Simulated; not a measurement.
CsFeF3:

```
Cs Fe F
1.0
     4.31177    0.00000    0.00000
     0.00000    4.31177    0.00000
     0.00000    0.00000    4.31177
Cs Fe F
1 1 3
Direct
  0.00000 0.00000 0.00000
  0.50000 0.50000 0.50000
  0.50000 0.00000 0.50000
  0.50000 0.50000 0.00000
  0.00000 0.50000 0.50000
```

The cell comes from a database or a generator and needn't be the stable form of this composition.

Base run:

* Program: an electronic-structure code
* Functional: PBE
* Potentials or basis: built-in PAW
* Cutoff: 420 eV (not typed: the program's choice for these potentials)
* k mesh: 5 × 5 × 5
* Occupations: fermi-dirac, width 0.05 eV
* Spin: collinear spin, ferromagnetic start
* Starting moments: [0.0, 0.8, 0.0, 0.0, 0.0] μB
* Fixed moment: 0.8 μB

Its results: pressure -4.1 GPa; site moments Cs +0.00; Fe +0.77; F -0.01 μB.

**Question.** The run is repeated on the same cell with these changes: fixed moment from 0.8 μB to 4.5 μB; moments at the start from [0.0, 0.8, 0.0, 0.0, 0.0] to [0.0, 4.5, 0.0, 0.0, 0.0]. What comes out?

**Answer.** Pressure 2.3 GPa; site moments Cs +0.01; Fe +3.71; F +0.11 μB.

Caveats: the total moment is fixed, so each spin has its own Fermi level; a cell with one magnetic atom can't hold antiferromagnetic order, which such compounds often take; the thresholds are loose for stress.

Cost: two timed runs behind this (PBE single point; inputs of 5 atoms) needed 3.1 s of wall time each, on 2 threads of Arm Neoverse V1. Launch command: `dft run input.yaml --threads 2 --pin off --max-ram 5632MiB --backend cpu --events-out ev --progress --plain --runs-dir out`. The hosts were shared with other jobs. The program was a development build.
